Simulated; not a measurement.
Trial structure of Cu₃Sn, not yet relaxed:

```yaml
crystal:
  lattice:
    - [4.16760, 0.00000, 0.00000]
    - [-2.08380, 3.60925, 0.00000]
    - [0.00000, 0.00000, 4.74512]
  atoms:
    - { symbol: Cu, position: [0.50000, 0.00000, 0.50000] }
    - { symbol: Cu, position: [0.00000, 0.50000, 0.50000] }
    - { symbol: Cu, position: [0.50000, 0.50000, 0.50000] }
    - { symbol: Sn, position: [0.00000, 0.00000, 0.50000] }
```

Computed with DFT PBE, scalar-relativistic, plane waves, PAW. Cutoff 420 eV; k points 6×6×4 on the computed 4-atom cell (Γ-centred); Gaussian smearing, width 0.10 eV; no spin polarisation.

Formation energies are uncorrected and refer to the elements' standard structures at the same level. The references include grey tin.

Q: How far from equilibrium is it?

A: The pressure is 100.3 GPa (the mean over three directions, positive in compression), the largest force is 0.00 eV/Å (symmetry fixes the atoms), and the energy is +3.17 eV/atom against the elements. The shortest distance is 2.08 Å.

Q: How much does it gain on relaxing, and where does it end?

A: Relaxing gains about 2.8 eV/atom (the start's value is from the coarse mesh, so the gain is rough) in 26 ionic steps and ends at +0.33 eV/atom on the finer mesh. The symmetry stays P6/mmm (No. 191). The volume per atom shrinks by 1.7 %, from 17.8 to 17.5 Å³. The shortest distance goes from 2.08 Å (Cu–Sn and Cu–Cu) to 2.59 Å (Cu–Sn and Cu–Cu). The ratio c/a of the conventional cell changes by a factor of 0.51. Conventional cell: a = 5.178 Å, c = 3.023 Å. Cu is surrounded by 2 Sn at 2.59 Å, 4 Cu at 2.59 Å and 2 Cu at 3.02 Å; around Sn lie 6 Cu at 2.59 Å and 2 Sn at 3.02 Å.

The last run used a 12×12×14 mesh (in the run's order of axes) for its 4-atom cell and Gaussian smearing of 0.10 eV. The relaxation can't lower the symmetry of the start. Symmetry constrained the relaxation, so the result can be a saddle point. Another cell of Cu3Sn relaxed alike, in P6_3/mmc (a Materials Project cell), lies 0.32 eV/atom lower, so this cell isn't the stable form at this level.

Wall times, where recorded: PBE single point (4 atoms), 1.9 s; PBE cell relaxation (4 runs, 4 to 8 atoms), 12 s to 2.5 min each. They ran on one thread of Intel Xeon 6975P-C (Granite Rapids). Launch command: `dft run input.yaml --threads 1 --pin off --max-ram 2560MiB --backend cpu --events-out ev --progress --plain --runs-dir out`. This isn't a like-for-like benchmark. The hosts were shared, and the program was a development build.
